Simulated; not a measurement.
Band structure of BeTe

```
CELL_PARAMETERS angstrom
0.00000 2.83146 2.83146
2.83146 0.00000 2.83146
2.83146 2.83146 0.00000
ATOMIC_POSITIONS crystal
Be 0.00000 0.00000 0.00000
Te 0.25000 0.25000 0.25000
```

Atoms are numbered in the order listed.

The conventional cell has a = 5.663 Å, b = 5.663 Å, c = 5.663 Å, α = 90.00°, β = 90.00°, γ = 90.00°. Around Be (atom 1) lie 4 Te at 2.45 Å. Te (atom 2) has 4 Be at 2.45 Å as nearest neighbours.

The cell is the one relaxed in the Materials Project (mp-252), not relaxed further here; entries there can be hypothetical.

Spin–orbit coupling is left out, though it moves levels of the heavy atoms by tenths of an eV or more.

Theory: DFT, r2SCAN, all-electron LAPW, scalar-relativistic.

Numerical set-up: a Γ-centred 8×8×8 k mesh, Fermi–Dirac smearing of 0.02 eV, basis error target 1 meV/atom, no spin polarisation.

Points in fractions of the reciprocal vectors of this cell: Γ (0, 0, 0), X (-0.5, -0.5, 0), U (-0.375, -0.375, 0.25), K (-0.375, 0, 0.375), L (0, 0, 0.5), W (-0.5, -0.25, 0.25). The path joins them by straight lines in the order Γ–X–U–K–Γ–L–W–X; legs that retrace an earlier one aren't tabulated. Energies are in eV from the top of the valence band.

Q: Metal or insulator at this level of theory?

A: An insulator or semiconductor: gap 2.38 eV, indirect from Γ to X (-0.5, -0.5, 0).

Q: Tabulate bands 12 to 16, counted from the lowest band of the run, along the path.

A: 
```
k (1/Å)  point  band 12  band 13  band 14  band 15  band 16
   0.00      Γ     0.00     0.00     0.00     4.04     4.04
   0.28           -1.09    -0.65    -0.65     3.66     5.02
   0.55           -2.94    -1.69    -1.69     3.01     4.85
   0.83           -4.55    -2.42    -2.42     2.53     3.52
   1.11      X    -5.25    -2.68    -2.68     2.38     3.02
   1.21           -5.22    -2.82    -2.65     2.50     3.17
   1.31           -5.15    -3.18    -2.57     2.71     3.72
   1.40           -5.03    -3.58    -2.44     2.89     4.63
   1.50      U    -4.89    -3.91    -2.26     3.10     5.74
   1.67           -4.84    -3.87    -2.43     3.77     6.41
   1.84           -4.84    -3.71    -2.68     5.12     5.40
   2.01           -4.84    -3.87    -2.43     3.77     6.41
   2.18      K    -4.89    -3.91    -2.26     3.10     5.74
   2.48           -4.66    -3.59    -1.50     3.92     6.58
   2.77           -3.58    -2.28    -0.67     4.54     5.13
   3.06           -1.57    -0.79    -0.14     4.30     4.32
   3.36      Γ     0.00     0.00     0.00     4.04     4.04
   3.60           -1.31    -0.23    -0.23     4.01     4.39
   3.84           -3.36    -0.67    -0.67     3.76     4.94
   4.08           -4.99    -1.02    -1.02     3.57     5.08
   4.32      L    -5.65    -1.14    -1.14     3.50     5.04
   4.52           -5.54    -1.79    -1.35     4.05     4.86
   4.71           -5.23    -2.93    -1.92     4.70     4.79
   4.91           -4.84    -3.71    -2.68     5.12     5.40
   5.10      W    -4.72    -3.73    -3.22     5.68     6.11
   5.24           -4.84    -3.54    -3.15     4.55     5.07
   5.38           -5.05    -3.17    -2.97     3.44     4.02
   5.52           -5.20    -2.82    -2.77     2.66     3.29
   5.66      X    -5.25    -2.68    -2.68     2.38     3.02
```

Kohn–Sham gaps of semilocal functionals usually fall short of measured ones.

Cost: the run behind this (2 atoms in its input) needed 12 s of wall time on one thread (processor not recorded). The program was a development build.
